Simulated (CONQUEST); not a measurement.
The system is HfS2.

```
CELL_PARAMETERS angstrom
3.63966 0.00000 0.00000
0.00000 6.05556 0.00000
0.00000 0.00000 6.30408
ATOMIC_POSITIONS crystal
Hf 0.00000 0.00000 0.00000
Hf 0.50000 0.00000 0.50000
S 0.00000 0.23605 0.66667
S 0.50000 0.23605 0.16667
S 0.00000 0.76395 0.33333
S 0.50000 0.76395 0.83333
```

The cell is a database's computed one.

```yaml
Program: CONQUEST 1.3
Task: single point
Functional: PBE
Potentials_or_basis: PseudoDojo NC PBE, SZ, grid cutoff 120 Ha
k_mesh: 7 × 5 × 4
Occupations: fermi-dirac, width 0.05 eV
Spin: no spin polarisation
```

On this cell: pressure 3.7 GPa; largest force 0.449 eV/Å; band gap on the k mesh 1.02 eV.

The same run follows on a disturbed copy (atoms moved at random, drawn with an rms of 0.05 Å):

```
Hf S
1.0
     3.63966    0.00000    0.00000
     0.00000    6.05556    0.00000
     0.00000    0.00000    6.30408
Hf S
2 4
Cartesian
  1.7275 0.0450 3.1495
  3.5473 0.0450 6.3016
  1.7590 1.4418 1.0423
  3.5788 1.4418 4.1944
  1.8114 4.5768 5.2114
  3.6312 4.5768 2.0594
```

Problem. What does the disturbed cell give?

Solution. The energy moves by +8.0 meV/atom; pressure 2.2 GPa; largest force 0.949 eV/Å; band gap on the k mesh 0.95 eV.

Forces in eV/Å, atoms in the order of the input:
```
Hf   0.137 -0.939 -0.033
Hf   0.137 -0.939 -0.033
S    0.063  0.612 -0.083
S    0.063  0.612 -0.083
S   -0.201  0.327  0.115
S   -0.201  0.327  0.115
```

Stress tensor (GPa, compression positive):
```
 3.39  0.85  0.04
 0.85 -0.29 -0.62
 0.04 -0.62  3.48
```

Caveats: the atomic basis is small; spin-orbit coupling is left out, which moves the levels of the heavy elements; an odd mesh through Γ misses points on the zone boundary, where band edges often lie; the basis of atomic orbitals isn't converged, which shifts pressures, moduli and gaps; this functional lacks dispersion, which binds the layers, so the pressure and a relaxed spacing across them are unreliable (some runs).

Timing: of two timed runs behind this (PBE single point), the shorter took 16 s of wall time and the longer 18 s, on one thread of AMD EPYC 9R14 (Zen 4). Launch command: `Conquest`. The hosts were shared with other jobs.
